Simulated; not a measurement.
Input and command of a plane-wave DFT calculation:

```yaml
crystal:
  lattice:
    - [1.2232746341, 0.9688421047, 5.1506538973]
    - [-1.5556079838, 0.8480556153, 5.2666855462]
    - [-0.2707708432, -1.6590347385, 5.1823673417]
  atoms:
    - { symbol: Mo, position: [0.1345814951, 0.240912441, 0.3906926726] }
    - { symbol: Mo, position: [0.8917365664, 0.6667237652, 0.6383909025] }
    - { symbol: "N", position: [-0.0263180615, 0.0923637938, -0.0290835751] }
basis:
  ecutwfc: 500
kpoints:
  mp_grid: { grid: [12, 12, 12] }
hamiltonian:
  xc: r2scan
scf:
  occupations: { method: gaussian, width: 0.15 }
output:
  forces: true
  stress: true
  eigenvalues: true
```

```bash
dft run input.yaml --threads 1 --pin off --max-ram 2560MiB --backend cpu --events-out ev --progress --plain --runs-dir out
```

Processor: Arm Neoverse V1, 1 thread, on a host shared with other jobs.

**Question.** How long does it run, and how much memory does it take?

**Answer.** About 2.5 min on 1 thread of Arm Neoverse V1, with other jobs on the host, peak memory 1.1 GiB. It solves 21 bands at 868 k points (the mesh reduced by the symmetry that the task leaves, which can be less than the crystal's) with about 939 plane waves, in 9 SCF iterations.
